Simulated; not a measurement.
# BeSe: changes ranked by their effect on the gap on the k mesh

```yaml
crystal:
  lattice:
    - [0.00000, 2.53500, 2.53500]
    - [2.53500, 0.00000, 2.53500]
    - [2.53500, 2.53500, 0.00000]
  atoms:
    - { symbol: Be, position: [0.00000, 0.00000, 0.00000] }
    - { symbol: Se, position: [0.75000, 0.75000, 0.75000] }
```

Atom numbers follow the list: Be1, Se2.

The cell comes from COD entry 9008837, which wasn't checked; take it as a given geometry. It differs from other determinations.

Theory: DFT, PBE, all-electron LAPW, scalar-relativistic.

Numerical set-up: a Γ-centred 10×10×10 k mesh, Fermi–Dirac smearing of 0.03 eV, basis error target 0.5 meV/atom, no spin polarisation.

Semilocal functionals give too small gaps.

In this reference run the gap on the k mesh is 2.54 eV. Each change below is made alone, on the same k mesh, with fractional coordinates held unless an atom is moved; x, y and z are the Cartesian axes.

(1) One change shifts the gap on the k mesh by +0.13 eV. Which?
A. volume scaled by 0.94
B. functional r2scan
C. volume scaled by 1.06
D. volume scaled by 1.02
E. volume scaled by 0.99
F. equal xy, yz and zx engineering shear strains of -2 %

Results:

(1) C. The others give: equal xy, yz and zx engineering shear strains of -2 %, -0.08 eV; volume scaled by 1.02, +0.05 eV; volume scaled by 0.99, -0.02 eV; volume scaled by 0.94, -0.15 eV; functional r2scan, +0.47 eV.

Run times: 7 timed runs behind this (inputs of 2 atoms) took 8 to 16 s of wall time each (median 9.4 s), on one thread of Intel Xeon Platinum 8488C (Sapphire Rapids) or Intel Xeon Platinum 8581C (Emerald Rapids), where recorded. Some hosts were shared, so the times are rough. The program was a development build.
